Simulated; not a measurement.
# How far is PAW off for AlCr$_{2}$?

```
Al Cr
1.0
    -1.46539    1.46539    4.31284
     1.46539   -1.46539    4.31284
     1.46539    1.46539   -4.31284
Al Cr
1 2
Direct
  0.00000 0.00000 0.00000
  0.31549 0.31549 0.00000
  0.68451 0.68451 0.00000
```

Atom numbers follow the list: Al1, Cr2, Cr3.

The cell is the one relaxed in the Materials Project (mp-1699), not relaxed further here; entries there can be hypothetical.

Spin polarisation is left out, and whether a magnetic state lies lower isn't shown here.

Levels of theory: DFT, PBEsol, PAW with the program's default frozen-core files, scalar-relativistic; DFT, PBEsol, all-electron LAPW, scalar-relativistic.

For PAW: a Γ-centred 16×16×16 k mesh, Fermi–Dirac smearing of 0.05 eV, cutoff 420 eV, no spin polarisation; the PAW files were made with PBE, and the program remakes their frozen cores for this functional. LAPW targets a basis error of 1 meV/atom. The runs share mesh, smearing and spin set-up. Plane-wave (PAW) pressures include the program's estimate of the Pulay term.

Stress and pressure are positive in compression.

Levels count from the Fermi level.

PAW results:

```
                      quantity     PAW
                pressure (GPa)   -2.44
               stress xx (GPa)   -2.18
               stress zz (GPa)   -2.95
        force on Cr2, z (eV/Å)  -0.136
highest filled level at Γ (eV)  -0.029
  lowest empty level at Γ (eV)   0.189
highest filled level at P (eV)  -0.332
  lowest empty level at P (eV)   0.950
highest filled level at M (eV)  -0.348
  lowest empty level at M (eV)   0.728
```

Problem. What does all-electron LAPW give for the same quantities?

Solution. 
```tsv
quantity	LAPW
pressure (GPa)	-2.51
stress xx (GPa)	-2.24
stress zz (GPa)	-3.04
force on Cr2, z (eV/Å)	-0.139
highest filled level at Γ (eV)	-0.029
lowest empty level at Γ (eV)	0.188
highest filled level at P (eV)	-0.330
lowest empty level at P (eV)	0.951
highest filled level at M (eV)	-0.349
lowest empty level at M (eV)	0.729
```

Cost: of two timed runs behind this (inputs of 3 atoms), the shorter needed 47 s of wall time and the longer 2.2 min, on one thread (processor not recorded). Launch command: `dft run input.yaml --threads 1 --pin off --max-ram 4096MiB --backend cpu --events-out ev --progress --plain --runs-dir out`. The program was a development build.
